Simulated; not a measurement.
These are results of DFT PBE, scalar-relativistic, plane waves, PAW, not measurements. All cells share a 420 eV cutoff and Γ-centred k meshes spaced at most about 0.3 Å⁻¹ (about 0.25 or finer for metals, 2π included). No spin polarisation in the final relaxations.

All energies are static (0 K, no zero-point motion).

Two relaxed structures of SiP2:

A.

```
Si P
1.0
     5.74319    0.00000    0.00000
     0.00000    5.74319    0.00000
     0.00000    0.00000    5.74319
Si P
4 8
Direct
  0.00000 0.00000 0.00000
  0.50000 0.00000 0.50000
  0.50000 0.50000 0.00000
  0.00000 0.50000 0.50000
  0.39087 0.39087 0.39087
  0.10913 0.60913 0.89087
  0.89087 0.10913 0.60913
  0.60913 0.89087 0.10913
  0.60913 0.60913 0.60913
  0.89087 0.39087 0.10913
  0.10913 0.89087 0.39087
  0.39087 0.10913 0.89087
```

B.

```
Si P
1.0
     4.57434    0.00000    0.00000
    -2.28717    3.96149    0.00000
     0.00000    0.00000    2.44447
Si P
1 2
Direct
  0.00000 0.00000 0.50000
  0.33333 0.66667 0.50000
  0.66667 0.33333 0.50000
```

Question: Which is lower in energy, and by how much?

Answer: A is lower, by 0.48 eV/atom. A has the pyrite type, space group Pa-3 (No. 205), 15.8 Å³/atom and no gap on its mesh; B has space group P6/mmm (No. 191), 14.8 Å³/atom and no gap. Counting P atoms around Si (those within 1.25 times the shortest such distance or 1.15 times the sum of covalent radii; the shortest distance is added where it is long for a bond), A has Si 6 and B has Si 6 from 2.6 Å. A holds P–P pairs (shortest 2.17 Å); B holds Si–Si chains (shortest 2.44 Å) and P–P chains (shortest 2.44 Å). The lower one is the more open, so pressure narrows the difference. In A, Si is surrounded by 6 P at 2.41 Å; P is surrounded by 1 P at 2.17 Å and 3 Si at 2.41 Å. In B, Si has 2 Si at 2.44 Å and 6 P at 2.64 Å; P is surrounded by 2 P at 2.44 Å, 3 Si at 2.64 Å and 3 P at 2.64 Å. Origin: A is a cell as deposited in COD, relaxed; B was invented.

With atoms moved at random, Pa-3 came back. Other cells relaxed within their symmetry can be saddle points.

Of two of the runs behind this (PBE cell relaxation; inputs of 3 to 12 atoms), the shorter took 22 s of wall time and the longer 39 s, on one thread of Intel Xeon 6975P-C (Granite Rapids). Launch command: `dft run input.yaml --threads 1 --pin off --max-ram 2560MiB --backend cpu --events-out ev --progress --plain --runs-dir out`. The hosts were shared, so the times are rough. The program was a development build.
